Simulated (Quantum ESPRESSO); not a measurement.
# Sc2C (P1) in Quantum ESPRESSO: real-space fields with LDA

Aim: the real-space fields of Sc2C with LDA.

Program: Quantum ESPRESSO 7.5. These are calculated values, not measurements. Logs are shortened: lines on timing, memory, paths and dates and some standing lists are left out, and cuts for length are marked.

### Step 1. The structure

The typed cell holds 3 atoms: a = 3.333 Å, b = 3.333 Å, c = 5.650 Å, α = 90.00°, β = 90.00°, γ = 120.00°.

The cell comes from a database or a generator and needn't be the stable form of this composition.

### Step 2. Real-space fields, LDA

pw.in reads:

```
&CONTROL
  calculation = 'scf'
  prefix = 'pwscf'
  outdir = './tmp'
  pseudo_dir = './pseudo'
  tprnfor = .true.
  tstress = .true.
  disk_io = 'low'
/
&SYSTEM
  ibrav = 0
  nat = 3
  ntyp = 2
  ecutwfc = 45
  ecutrho = 360
  nbnd = 20
  input_dft = 'pz'
  occupations = 'smearing'
  smearing = 'gaussian'
  degauss = 0.00734986
/
&ELECTRONS
  conv_thr = 6d-10
  electron_maxstep = 120
  mixing_beta = 0.5
/
ATOMIC_SPECIES
Sc    44.9559 sc_pbe_v1.uspp.F.UPF
C     12.0110 c_pbe_v1.2.uspp.F.UPF
CELL_PARAMETERS angstrom
   3.3328371500    0.0000000000    0.0000000000
  -1.6664185800    2.8863216400    0.0000000000
   0.0000000000    0.0000000000    5.6498681600
ATOMIC_POSITIONS crystal
Sc     0.6883953500    0.3506449200    0.7163192200
Sc     0.3550620100    0.6839782600    0.2811918800
C      0.9565426400    0.9653768200    0.5024889100
K_POINTS automatic
9 9 5 0 0 0
```

pp_density.in reads:

```
&INPUTPP
  prefix = 'pwscf'
  outdir = './tmp'
  filplot = 'density.dat'
  plot_num = 0
/
&PLOT
  nfile = 1
  filepp(1) = 'density.dat'
  iflag = 3
  output_format = 6
  fileout = 'density.cube'
/
```

pp_potential.in reads:

```
&INPUTPP
  prefix = 'pwscf'
  outdir = './tmp'
  filplot = 'potential.dat'
  plot_num = 11
/
&PLOT
  nfile = 1
  filepp(1) = 'potential.dat'
  iflag = 3
  output_format = 6
  fileout = 'potential.cube'
/
```

pp_potential_ks.in reads:

```
&INPUTPP
  prefix = 'pwscf'
  outdir = './tmp'
  filplot = 'potential_ks.dat'
  plot_num = 1
/
&PLOT
  nfile = 1
  filepp(1) = 'potential_ks.dat'
  iflag = 3
  output_format = 6
  fileout = 'potential_ks.cube'
/
```

Potentials or basis: GBRV 1.5 PBE.

Command:

```console
$ OMP_NUM_THREADS=1 pw.x -in pw.in > pw.out
$ OMP_NUM_THREADS=1 pp.x -in pp_density.in > pp_density.out
$ OMP_NUM_THREADS=1 pp.x -in pp_potential.in > pp_potential.out
$ OMP_NUM_THREADS=1 pp.x -in pp_potential_ks.in > pp_potential_ks.out
```

pw.out:

```text
This program is part of the open-source Quantum ESPRESSO suite
     for quantum simulation of materials; please cite
         "P. Giannozzi et al., J. Phys.:Condens. Matter 21 395502 (2009);
         "P. Giannozzi et al., J. Phys.:Condens. Matter 29 465901 (2017);
         "P. Giannozzi et al., J. Chem. Phys. 152 154105 (2020);
     in publications or presentations arising from this work. More details at

     IMPORTANT: XC functional enforced from input :
     Exchange-correlation= PZ
                           (   1   1   0   0   0   0   0)
     Any further DFT definition will be discarded
     Please, verify this is what you really want

     G-vector sticks info
     --------------------
     sticks:   dense  smooth     PW     G-vecs:    dense   smooth      PW
     Sum         979     499    151                42191    15087    2563

     Using Slab Decomposition

     bravais-lattice index     =            0
     lattice parameter (alat)  =       6.2981  a.u.
     unit-cell volume          =     366.7699 (a.u.)^3
     number of atoms/cell      =            3
     number of atomic types    =            2
     number of electrons       =        26.00
     number of Kohn-Sham states=           20
     kinetic-energy cutoff     =      45.0000  Ry
     charge density cutoff     =     360.0000  Ry
     scf convergence threshold =      6.0E-10
     mixing beta               =       0.5000
     number of iterations used =            8  plain     mixing
     Exchange-correlation= PZ
                           (   1   1   0   0   0   0   0)

     celldm(1)=   6.298149  celldm(2)=   0.000000  celldm(3)=   0.000000
     celldm(4)=   0.000000  celldm(5)=   0.000000  celldm(6)=   0.000000

     crystal axes: (cart. coord. in units of alat)
               a(1) = (   1.000000   0.000000   0.000000 )
               a(2) = (  -0.500000   0.866025   0.000000 )
               a(3) = (   0.000000   0.000000   1.695213 )

     reciprocal axes: (cart. coord. in units 2 pi/alat)
               b(1) = (  1.000000  0.577350 -0.000000 )
               b(2) = (  0.000000  1.154701  0.000000 )
               b(3) = (  0.000000 -0.000000  0.589896 )

     PseudoPot. # 1 for Sc read from file:
     sc_pbe_v1.uspp.F.UPF
     Pseudo is Ultrasoft + core correction, Zval = 11.0
     Generated by new atomic code, or converted to UPF format
     Using radial grid of  849 points,  6 beta functions with:
                l(1) =   0
                l(2) =   0
                l(3) =   1
                l(4) =   1
                l(5) =   2
                l(6) =   2
     Q(r) pseudized with  6 coefficients,  rinner =    1.200   1.200   1.200
                                                       1.200   1.200

     PseudoPot. # 2 for C  read from file:
     c_pbe_v1.2.uspp.F.UPF
     Pseudo is Ultrasoft + core correction, Zval =  4.0
     Generated by new atomic code, or converted to UPF format
     Using radial grid of  721 points,  4 beta functions with:
                l(1) =   0
                l(2) =   0
                l(3) =   1
                l(4) =   1
     Q(r) pseudized with  8 coefficients,  rinner =    1.100   1.100   1.100

     atomic species   valence    mass     pseudopotential
     Sc               11.00    44.95590     Sc( 1.00)
     C                 4.00    12.01100     C ( 1.00)

     No symmetry found

   Cartesian axes

     site n.     atom                  positions (alat units)
         1        Sc     tau(   1) = (   0.5130729   0.3036674   1.2143135  )
         2        Sc     tau(   2) = (   0.0130729   0.5923425   0.4766801  )
         3        C      tau(   3) = (   0.4738542   0.8360409   0.8518256  )

     number of k points=   203  Gaussian smearing, width (Ry)=  0.0073

     Number of k-points >= 100: set verbosity='high' to print them.

     Dense  grid:    42191 G-vectors     FFT dimensions: (  40,  40,  72)

     Smooth grid:    15087 G-vectors     FFT dimensions: (  27,  27,  45)

     Check: negative core charge=   -0.000002

     Initial potential from superposition of free atoms

     starting charge      25.9952, renormalised to      26.0000
     Starting wfcs are   30 randomized atomic wfcs

     Self-consistent Calculation

     iteration #  1     ecut=    45.00 Ry     beta= 0.50
     Davidson diagonalization with overlap
     ethr =  1.00E-02,  avg # of iterations =  2.0

     total energy              =    -199.13241870 Ry
     estimated scf accuracy    <       1.44985671 Ry

     iteration #  2     ecut=    45.00 Ry     beta= 0.50
     Davidson diagonalization with overlap
     ethr =  5.58E-03,  avg # of iterations =  3.1

     total energy              =    -199.27010589 Ry
     estimated scf accuracy    <       2.93266480 Ry

     iteration #  3     ecut=    45.00 Ry     beta= 0.50
     Davidson diagonalization with overlap
     ethr =  5.58E-03,  avg # of iterations =  3.0

     total energy              =    -199.77283852 Ry
     estimated scf accuracy    <       0.03920070 Ry

     iteration #  4     ecut=    45.00 Ry     beta= 0.50
     Davidson diagonalization with overlap
     ethr =  1.51E-04,  avg # of iterations =  4.1

     total energy              =    -199.78456586 Ry
     estimated scf accuracy    <       0.03094726 Ry

     iteration #  5     ecut=    45.00 Ry     beta= 0.50
     Davidson diagonalization with overlap
     ethr =  1.19E-04,  avg # of iterations =  1.0

     total energy              =    -199.77861330 Ry
     estimated scf accuracy    <       0.01575513 Ry

     iteration #  6     ecut=    45.00 Ry     beta= 0.50
     Davidson diagonalization with overlap
     ethr =  6.06E-05,  avg # of iterations =  4.0

     total energy              =    -199.78250408 Ry
     estimated scf accuracy    <       0.00674876 Ry

     iteration #  7     ecut=    45.00 Ry     beta= 0.50
     Davidson diagonalization with overlap
     ethr =  2.60E-05,  avg # of iterations =  1.7

     total energy              =    -199.78249205 Ry
     estimated scf accuracy    <       0.00165060 Ry

     iteration #  8     ecut=    45.00 Ry     beta= 0.50
     Davidson diagonalization with overlap
     ethr =  6.35E-06,  avg # of iterations =  4.0

     total energy              =    -199.78275410 Ry
     estimated scf accuracy    <       0.00004840 Ry

     iteration #  9     ecut=    45.00 Ry     beta= 0.50
     Davidson diagonalization with overlap
     ethr =  1.86E-07,  avg # of iterations =  4.7

     total energy              =    -199.78277226 Ry
     estimated scf accuracy    <       0.00000307 Ry

     iteration # 10     ecut=    45.00 Ry     beta= 0.50
     Davidson diagonalization with overlap
     ethr =  1.18E-08,  avg # of iterations =  2.3

     total energy              =    -199.78277214 Ry
     estimated scf accuracy    <       0.00000139 Ry

     iteration # 11     ecut=    45.00 Ry     beta= 0.50
     Davidson diagonalization with overlap
     ethr =  5.35E-09,  avg # of iterations =  2.8

     total energy              =    -199.78277235 Ry
     estimated scf accuracy    <       0.00000003 Ry

     iteration # 12     ecut=    45.00 Ry     beta= 0.50
     Davidson diagonalization with overlap
     ethr =  1.03E-10,  avg # of iterations =  4.2

     total energy              =    -199.78277237 Ry
     estimated scf accuracy    <       0.00000001 Ry

     iteration # 13     ecut=    45.00 Ry     beta= 0.50
     Davidson diagonalization with overlap
     ethr =  4.21E-11,  avg # of iterations =  3.5

     End of self-consistent calculation

     Number of k-points >= 100: set verbosity='high' to print the bands.

     the Fermi energy is     9.2302 ev

!    total energy              =    -199.78277237 Ry
     estimated scf accuracy    <          6.2E-11 Ry
     smearing contrib. (-TS)   =      -0.00113941 Ry
     internal energy E=F+TS    =    -199.78163296 Ry

     The total energy is F=E-TS. E is the sum of the following terms:
     one-electron contribution =     -87.51058583 Ry
     hartree contribution      =      50.28954958 Ry
     xc contribution           =     -29.78482025 Ry
     ewald contribution        =    -132.77577646 Ry

     convergence has been achieved in  13 iterations

     Forces acting on atoms (cartesian axes, Ry/au):

     atom    1 type  1   force =    -0.00979617   -0.02163161   -0.00023951
     atom    2 type  1   force =    -0.02231322   -0.01641717    0.00604707
     atom    3 type  2   force =     0.03210939    0.03804878   -0.00580756

     Total force =     0.062293     Total SCF correction =     0.000026

     Computing stress (Cartesian axis) and pressure

          total   stress  (Ry/bohr**3)                   (kbar)     P=      -43.33
  -0.00034561  -0.00002454   0.00008761          -50.84       -3.61       12.89
  -0.00002454  -0.00032185  -0.00002747           -3.61      -47.35       -4.04
   0.00008761  -0.00002747  -0.00021610           12.89       -4.04      -31.79

=------------------------------------------------------------------------------=
   JOB DONE.
=------------------------------------------------------------------------------=
```

It took 85 s on 1 thread of Intel Xeon Gold 6455B (Sapphire Rapids), shared host; peak memory 0.31 GiB.

Results:

| Quantity | Value |
| --- | --- |
| Free energy | -2718.1831 eV |
| Pressure | -4.3 GPa |
| Largest force | 1.289 eV/Å |
| Band gap on the k mesh | none (metal or under the smearing width) |

Forces on the atoms (eV/Å):
```
Sc  -0.252 -0.556 -0.006
Sc  -0.574 -0.422  0.155
C    0.826  0.978 -0.149
```

Caveat: the potentials were made for another functional, which shifts forces and pressure.
